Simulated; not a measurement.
Input and command of a calculation (plane waves; scalar-relativistic PAW potentials unless the input names others):

```yaml
crystal:
  lattice:
    - [3.0609398175, 0.0, 0.0]
    - [-1.5304699087, 2.6508516414, 0.0]
    - [0.0, 0.0, 4.80732457]
  atoms:
    - { symbol: Li, position: [0.33333333, 0.66666667, 0.38115426] }
    - { symbol: Li, position: [0.66666667, 0.33333333, 0.88115426] }
    - { symbol: F, position: [0.3627360642, 0.66666667, 0.99384374] }
    - { symbol: F, position: [0.66666667, 0.33333333, 0.49384374] }
basis:
  ecutwfc: "40 Ry/bohr"
kpoints:
  mp_grid: { grid: [9, 9, 6] }
hamiltonian:
  xc: pbesol
scf:
  occupations: { method: gaussian, width: 0.02 }
  max_iter: 60
output:
  forces: true
  eigenvalues: true
  stress: true
```

```bash
dft run input.yaml --threads 1 --pin off --max-ram 1331MiB --backend cpu --events-out ev --progress --plain --runs-dir out
```

What is wrong with this input?

The program refuses it, because of a cutoff in the wrong unit (basis.ecutwfc: 420 → "40 Ry/bohr"). With the sound run's settings it is accepted.

Abridged log:
```
Error: YAML parse error: error: line 12 column 12: unknown unit factor `Ry/bohr`
  --> <input>:12:12
   |
10 |     - { symbol: F, position: [0.66666667, 0.33333333, 0.49384374] }
11 | basis:
12 |   ecutwfc: "40 Ry/bohr"
   |            ^ unknown unit factor `Ry/bohr`
13 | kpoints:
14 |   mp_grid: { grid: [9, 9, 6] }
   |
```